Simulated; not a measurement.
Crystal: EuZn2As2.

```
Eu As Zn
1.0
     4.20701    0.00000    0.00000
    -2.10350    3.64337    0.00000
     0.00000    0.00000    7.08760
Eu As Zn
1 2 2
Direct
  0.00000 0.00000 0.00000
  0.33333 0.66667 0.26695
  0.66667 0.33333 0.73305
  0.33333 0.66667 0.63249
  0.66667 0.33333 0.36751
```

The cell is a database's computed one.

Base run:

* Program: an electronic-structure code
* Functional: RPBE
* Potentials or basis: built-in PAW
* Cutoff: 420 eV (not typed: the program's choice for these potentials)
* k mesh: 7 × 7 × 4
* Occupations: fermi-dirac, width 0.05 eV
* Spin: collinear spin, ferromagnetic start
* Starting moments: [7.0, 0.0, 0.0, 0.0, 0.0] μB

Its results: band gap on the k mesh none (metal or under the smearing width); pressure 3.5 GPa; net moment 6.96 μB per cell; site moments Eu +6.77; As -0.03; Zn -0.00 μB; largest force 0.219 eV/Å.

Task: The run is repeated on the same cell with these changes: functional from RPBE to BLYP. What comes out?

Result: Band gap on the k mesh none (metal or under the smearing width); pressure 5.3 GPa; net moment 6.96 μB per cell; site moments Eu +6.78; As -0.02; Zn +0.00 μB; largest force 0.272 eV/Å.

Caveats: spin-orbit coupling is left out, which moves the levels of the heavy elements; a cell with one magnetic atom can't hold antiferromagnetic order, which such compounds often take; without U or exact exchange the f levels are misplaced, which can close gaps and shift moments and volumes; the PAW data sets come from PBE, with cores solved anew for the run's functional, which leaves a small shift of forces and pressure.

Wall-clock times with 5 atoms in the input: BLYP band structure, 46 s; RPBE band structure, 47 s. They ran on 2 threads of Arm Neoverse V1. Launch command: `dft run input.yaml --threads 2 --pin off --max-ram 5632MiB --backend cpu --events-out ev --progress --plain --runs-dir out`. Each time covers all that its run computed. The hosts were shared with other jobs. The program was a development build.
